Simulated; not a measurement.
# Choice of functional: CdTe

```
Cd Te
1.0
     0.00000    3.28211    3.28211
     3.28211    0.00000    3.28211
     3.28211    3.28211    0.00000
Cd Te
1 1
Direct
  0.00000 0.00000 0.00000
  0.75000 0.75000 0.75000
```

Atoms are numbered in the order listed.

The conventional cell has a = 6.564 Å, b = 6.564 Å, c = 6.564 Å, α = 90.00°, β = 90.00°, γ = 90.00°. Around Cd (atom 1) lie 4 Te at 2.84 Å. Around Te (atom 2) lie 4 Cd at 2.84 Å.

Structure from Materials Project entry mp-406 (possibly hypothetical), not relaxed further.

No spin–orbit coupling, which matters for the heavy atoms here.

One fixed cell is solved with several functionals by LAPW (all electrons), scalar-relativistically. A positive pressure means that the functional wants a larger cell.

Sampling and basis: a Γ-centred 7×7×7 k mesh, Fermi–Dirac smearing of 0.01 eV, basis error target 0.5 meV/atom, no spin polarisation.

Gaps under 0.4 eV may close at points that the mesh misses.

```csv
setting,P (GPa),gap over the k mesh and a high-symmetry path (eV),"lowest level at Γ above −25 eV, from the valence-band top or, without a gap, the Fermi level (eV)"
PBEsol,-1.30,0.55,-11.00
LDA,-2.78,0.40,-11.07
r²SCAN,-0.12,1.16,?
PBE,?,0.66,-10.96
```

(1) Fill in "P (GPa)" for the row "PBE".

(2) Fill in "lowest level at Γ above −25 eV, from the valence-band top or, without a gap, the Fermi level (eV)" for the row "r²SCAN".

## Answers

(1) 0.93.

(2) -11.29.

Run times: 4 timed runs behind this (inputs of 2 atoms) needed 16 to 21 s of wall time each, on one thread of Intel Xeon Platinum 8488C (Sapphire Rapids), where recorded. Launch command of the longest: `dft run input.yaml --threads 1 --pin off --max-ram 2048MiB --backend cpu --events-out ev --progress --plain --runs-dir out`. Some hosts were shared, and the program was a development build.
